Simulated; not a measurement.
# BPO$_{4}$: course of a relaxation

These are results of DFT PBE, scalar-relativistic, plane waves, PAW, not measurements. (420 eV cutoff, 6×6×4 k-mesh, Gaussian smearing of 0.02 eV, no spin polarisation)

What was changed: biaxial strain in the a-b plane, c and atoms relaxed: -1.0 %.

Command:

```bash
dft run input.yaml --threads 1 --pin off --max-ram 2560MiB --backend cpu --events-out ev --progress --plain --runs-dir out
```

Input:

```yaml
crystal:
  lattice:
    - [4.3911801703, 0.0, 0.0]
    - [0.0, 4.3911801703, 0.0]
    - [0.0, 0.0, 6.7479652367]
  atoms:
    - { symbol: B, position: [0.5, 0.0, 0.25] }
    - { symbol: B, position: [0.0, 0.5, 0.75] }
    - { symbol: P, position: [0.0, 0.0, 0.0] }
    - { symbol: P, position: [0.5, 0.5, 0.5] }
    - { symbol: O, position: [0.2588564517, 0.1325869331, 0.1269480419] }
    - { symbol: O, position: [0.6325869331, 0.2411435483, 0.3730519581] }
    - { symbol: O, position: [0.7411435483, 0.8674130669, 0.1269480419] }
    - { symbol: O, position: [0.3674130669, 0.7588564517, 0.3730519581] }
    - { symbol: O, position: [0.7588564517, 0.6325869331, 0.6269480419] }
    - { symbol: O, position: [0.1325869331, 0.7411435483, 0.8730519581] }
    - { symbol: O, position: [0.2411435483, 0.3674130669, 0.6269480419] }
    - { symbol: O, position: [0.8674130669, 0.2588564517, 0.8730519581] }
basis:
  ecutwfc: 420
kpoints:
  mp_grid: { grid: [6, 6, 4] }
hamiltonian:
  xc: pbe
scf:
  occupations: { method: gaussian, width: 0.02 }
output:
  forces: true
  stress: true
  eigenvalues: true
  write_density: true
  write_potential: true
  elf: true
  volumetric_format: npy
relax:
  adjacent_minimum: "off"
  f_tol: 0.008
  max_steps: 40
  cell: { stress_tol: 0.015, fix: [a, b, gamma] }
```

F is the free energy. Steps run on the plane waves of an earlier cell, but the last one, and at times one on the way, on a freshly chosen basis, so a repeated geometry can differ a little in energy. The held parts of the cell keep their stress, so P needn't end at zero.

Steps:

| step | F − F(1) (eV) | largest force component (eV/Å) | V (Å³/atom) | P (GPa) |
| --- | --- | --- | --- | --- |
| 1 | 0.0000 | 0.222 | 10.843 | 2.96 |
| 2 | -0.0069 | 0.154 | 10.864 | 2.02 |
| 3 | -0.0135 | 0.023 | 10.875 | 0.49 |
| 4 | -0.0150 | 0.014 | 10.860 | 0.44 |
| 5 | -0.0162 | 0.006 | 10.847 | 0.52 |
| 6 | -0.0167 | 0.000 | 10.838 | 0.59 |
| 7 | -0.0165 | 0.000 | 10.838 | 0.59 |

Relaxed structure:

```yaml
crystal:
  lattice:
    - [4.39118, 0.00000, 0.00000]
    - [0.00000, 4.39118, 0.00000]
    - [0.00000, 0.00000, 6.74479]
  atoms:
    - { symbol: B, position: [0.50000, 0.00000, 0.25000] }
    - { symbol: B, position: [0.00000, 0.50000, 0.75000] }
    - { symbol: P, position: [0.00000, 0.00000, 0.00000] }
    - { symbol: P, position: [0.50000, 0.50000, 0.50000] }
    - { symbol: O, position: [0.25904, 0.13678, 0.12698] }
    - { symbol: O, position: [0.63678, 0.24096, 0.37302] }
    - { symbol: O, position: [0.74096, 0.86322, 0.12698] }
    - { symbol: O, position: [0.36322, 0.75904, 0.37302] }
    - { symbol: O, position: [0.75904, 0.63678, 0.62698] }
    - { symbol: O, position: [0.13678, 0.74096, 0.87302] }
    - { symbol: O, position: [0.24096, 0.36322, 0.62698] }
    - { symbol: O, position: [0.86322, 0.25904, 0.87302] }
```

The structure is tetragonal, space group I-4 (No. 82). The conventional cell has a = 4.391 Å, b = 4.391 Å, c = 6.745 Å, α = 90.00°, β = 90.00°, γ = 90.00°. B (site symmetry -4) is surrounded by 4 O at 1.47 Å. Around P (site symmetry -4) lie 4 O at 1.55 Å. O (site symmetry 1) has 1 B at 1.47 Å and 1 P at 1.55 Å as nearest neighbours.

The run converged. The run took 65 s on 1 thread of Intel(R) Xeon(R) 6975P-C (Granite Rapids) (shared host), peak memory 0.49 GiB.